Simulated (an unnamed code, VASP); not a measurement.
# One calculation of BAs, two programs

```
CELL_PARAMETERS angstrom
0.00000 2.38850 2.38850
2.38850 0.00000 2.38850
2.38850 2.38850 0.00000
ATOMIC_POSITIONS crystal
B 0.97750 0.00750 0.00750
As 0.27250 0.24250 0.24250
```

Change from the starting cell: shortest bond scaled by 0.94, LAPW.

Alike in both runs: task single point; functional PBE; k mesh 11 × 11 × 11; occupations fermi-dirac, width 0.05 eV; no spin polarisation.

```csv
,VASP,unnamed code
version,VASP 6.6.1,unnamed code
potentials or method,"VASP PAW PBE potentials, release 64 (B, As), cutoff 520 eV","all-electron LAPW, scalar-relativistic"
```

```csv
,VASP,unnamed code,unnamed code less VASP
pressure (GPa),4.7,3.9,-0.72
largest component of the traceless stress (GPa),4.15,3.97,-0.175
rms of the force components (eV/Å),1.462,1.438,-0.0240
```

Atom by atom the forces differ by 0.024 eV/Å (rms over components). The unnamed code ran all-electron here, so the differences hold the error of VASP's frozen core and of both bases.

Caveats: forces of over 1 eV/Å show positions far from the minimum, so gaps and moduli don't describe the material at rest. A k mesh can miss the band edges.

Time and hardware:

- unnamed code: 36 s of wall time on 1 thread of an Arm Neoverse V2, started by `dft run input.yaml --threads 1 --pin off --max-ram 2048MiB --backend cpu --events-out ev --progress --plain --runs-dir out`.

Each run was timed once on a shared host, so it is rough. A run may also have computed things that aren't shown. The unnamed code was a development build.
